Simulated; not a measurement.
# NiPt under changes of volume

One of the cells (13.139 Å³/atom); the others are scaled copies at fixed shape and fractional positions:

```
Pt Ni
1.0
     2.70994    0.00000    0.00000
     0.00000    2.70994    0.00000
     0.00000    0.00000    3.57832
Pt Ni
1 1
Direct
  0.00000 0.00000 0.00000
  0.50000 0.50000 0.50000
```

The cell comes from a database or a generator and needn't be the stable form of this composition.

- Program: an electronic-structure code
- Functional: LDA
- Potentials or basis: all-electron LAPW, scalar-relativistic
- Cutoff: 291 eV (chosen from the basis error)
- Basis error allowed: 0.001 eV/atom
- k mesh: 10 × 10 × 8
- Occupations: fermi-dirac, width 0.05 eV
- Spin: collinear spin, ferromagnetic start
- Starting moments: [0.0, 1.0] μB

```tsv
volume (Å³/atom)	energy over the lowest point (meV/atom)	pressure (GPa)	moment (μB per cell)
12.351	0.32	2.7	0.56
12.614	0.00	-2.6	0.82
12.876	8.06	-7.5	0.94
13.139	?	?	?
13.402	46.51	-15.8	1.04
13.665	75.38	-19.3	1.07
13.928	109.69	-22.4	1.09
```

**Question.** What does the run at 13.139 Å³/atom give?

**Answer.** Energy over the lowest point 23.81 meV/atom; pressure -11.9 GPa; moment 1.00 μB per cell.

Worked out: A Birch-Murnaghan fit of order 3 (a polynomial in V^(-2/3)) to the other rows has its minimum at 12.49 Å³/atom with B0 = V·E''(V) = 259 GPa and B' = 4.2 at fixed shape and positions, which overstates the stiffness. It gives 23.87 meV/atom at 13.139 Å³/atom, against the run's 23.81, and -dE/dV = -11.8 GPa, against -11.9. A parabola through the other rows of the moment, of slope 0.298 μB per Å³/atom there, gives 1.02 μB, against the run's 1.00.

Energies are extrapolated to zero smearing.

Run times: 7 timed runs behind this (LDA single point; inputs of 2 atoms) needed 59 to 72 s of wall time each (median 66 s), on 2 threads of Arm Neoverse V1. Launch command: `dft run input.yaml --threads 2 --pin off --max-ram 6144MiB --backend cpu --events-out ev --progress --plain --runs-dir out`. The hosts were shared, and the program was a development build.
